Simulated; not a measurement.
**TiS under changes of volume**

One of the cells (14.870 Å³/atom); the others are scaled copies at fixed shape and fractional positions:

```xyz
2
Lattice="3.2672 0.0000 0.0000 -1.6336 2.8295 0.0000 0.0000 0.0000 3.2171" Properties=species:S:1:pos:R:3 pbc="T T T"
Ti    1.6336    0.9432    0.0000
S     0.0000    0.0000    1.6085
```

The cell comes from a database or a generator and needn't be the stable form of this composition.

```yaml
Program: an electronic-structure code
Functional: LDA
Potentials_or_basis: built-in PAW
Cutoff: "420 eV (not typed: the program's choice for these potentials)"
k_mesh: 9 × 9 × 8
Occupations: fermi-dirac, width 0.05 eV
Spin: no spin polarisation
```

| volume (Å³/atom) | energy over the lowest point (meV/atom) | pressure (GPa) |
| --- | --- | --- |
| 13.978 | 0.00 | 0.0 |
| 14.275 | 3.26 | -3.4 |
| 14.572 | 12.51 | -6.5 |
| 14.870 | 27.09 | -9.2 |
| 15.167 | ? | ? |
| 15.465 | 69.99 | -13.7 |
| 15.762 | 97.33 | -15.7 |

Q: What does the run at 15.167 Å³/atom give?

A: Energy over the lowest point 46.42 meV/atom; pressure -11.6 GPa.

Worked out: A Birch-Murnaghan fit of order 3 (a polynomial in V^(-2/3)) to the other rows has its minimum at 13.97 Å³/atom, just outside them, with B0 = V·E''(V) = 169 GPa and B' = 4.3 at fixed shape and positions, which overstates the stiffness. It gives 46.38 meV/atom at 15.167 Å³/atom, against the run's 46.42, and -dE/dV = -11.6 GPa, against -11.6.

Energies are extrapolated to zero smearing.

Caveats: the PAW data sets come from PBE, with cores solved anew for the run's functional, which leaves a small shift of forces and pressure.

Run times: 7 timed runs behind this (LDA single point; inputs of 2 atoms) needed 1.1 to 2.1 s of wall time each (median 1.5 s), on 2 threads of Arm Neoverse V2. Launch command: `dft run input.yaml --threads 2 --pin off --max-ram 5632MiB --backend cpu --events-out ev --progress --plain --runs-dir out`. The hosts were shared, and the program was a development build.
